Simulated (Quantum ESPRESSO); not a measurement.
CuCl2:

```
CELL_PARAMETERS angstrom
-2.25486 2.25486 6.85990
2.25486 -2.25486 6.85990
2.25486 2.25486 -6.85990
ATOMIC_POSITIONS crystal
Cu 0.00000 0.00000 0.00000
Cl 0.00000 0.50000 0.50000
Cl 0.50000 0.00000 0.50000
```

Measurements of this composition are mostly on another form, of space group No. 12.

Base run:

```yaml
Program: Quantum ESPRESSO 7.5
Functional: LDA
Potentials_or_basis: GBRV 1.5 LDA
Cutoff: 762 eV
Density_cutoff: 6095 eV
k_mesh: 8 × 8 × 8
Occupations: fermi-dirac, width 0.05 eV
Spin: no spin polarisation
```

Its results: band gap on the k mesh none (metal or under the smearing width); pressure -1.9 GPa.

The run is repeated on the same cell with these changes: functional from LDA to PBEsol; potentials or basis from GBRV 1.5 LDA to GBRV 1.5 PBEsol. What comes out?

Band gap on the k mesh none (metal or under the smearing width); pressure -0.9 GPa.

Caveats: an odd number of electrons without spin polarisation forces a metal; a magnetic or distorted state may lie lower; the run has no spin polarisation; semilocal functionals often make such compounds metallic where correlation or magnetic order opens a gap, which also shifts bond lengths.

Wall times with 3 atoms in the input: PBEsol band structure, 11 min; LDA band structure, 12 min. They ran on 2 MPI ranks of Intel Xeon Platinum 8259CL (Skylake/Cascade Lake). Each time covers all that its run computed. The hosts were shared, so the times are rough.
